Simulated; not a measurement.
Runs of the program on VO2. It takes space group C2/m (No. 12, monoclinic). The conventional cell has a = 12.030 Å, b = 3.693 Å, c = 6.420 Å, α = 90.00°, β = 106.10°, γ = 90.00°. Around V (site symmetry m) lie 5 O at 1.83 to 1.92 Å. Around V (site symmetry m) lie 1 O at 1.66 Å. Around O (site symmetry m) lie 4 V at 1.97 to 2.18 Å. Around O (site symmetry m) lie 3 V at 1.83 to 1.96 Å. O (site symmetry m) is surrounded by 1 V at 1.66 Å. Around O (site symmetry m) lie 3 V at 1.92 to 1.97 Å.

```csv
task,level,cell,points for each segment of the path,gap on the mesh (eV),pressure (GPa),moment (μB),relaxed volume (Å³/atom),largest force (eV/Å)
relaxation of cell and atoms,BLYP+D4,relaxed,-,-,0.0,4.00,(b),0.01
band structure,BLYP,as given,10,none,(a),4.00,-,3.29
relaxation of cell and atoms,PBEsol+D3(BJ),relaxed,-,-,0.0,4.00,10.90,-
relaxation of cell and atoms,revPBE,relaxed,-,-,0.0,4.00,11.65,0.01
relaxation of cell and atoms,BLYP,relaxed,-,none,0.0,4.00,11.77,0.01
relaxation of cell and atoms,RPBE+D3(BJ),relaxed,-,-,0.0,4.00,10.82,0.01
```

Alike in all rows: potentials or basis built-in PAW; spin collinear, ferromagnetic start; k mesh 8 × 8 × 5; cutoff (eV) 420; smearing fermi-dirac 0.05 eV.

Estimate the missing entries.

(a) 9.5; (b) 11.39.

Caveats: the PAW data sets come from PBE, with cores solved anew for the run's functional, which leaves a small shift of forces and pressure; the plane-wave basis is chosen anew once the cell has moved, so the energies of steps on either side of that aren't comparable (some runs); semilocal functionals often make such compounds metallic where correlation or magnetic order opens a gap, which also shifts bond lengths (some runs); forces of over 1 eV/Å show positions far from the minimum, so gaps and moduli don't describe the material at rest (some runs).

A gap of «none» marks a metal or a gap under the smearing width.

Runs at the PBE level aren't shown here.

Wall times with 12 atoms in the input: BLYP band structure, 2.6 min; RPBE+D3(BJ) cell relaxation, 13 min; PBEsol+D3(BJ) cell relaxation, 14 min; revPBE cell relaxation, 15 min; BLYP+D4 cell relaxation, 16 min; BLYP cell relaxation, 16 min. They ran on 4 threads of Intel Xeon at 2.5 GHz (Skylake/Cascade Lake). Launch command: `dft run input.yaml --threads 4 --pin off --max-ram 11264MiB --backend cpu --events-out ev --progress --plain --runs-dir out`. The times give a sense of scale, and aren't a controlled comparison. The hosts were shared, and the program was a development build.
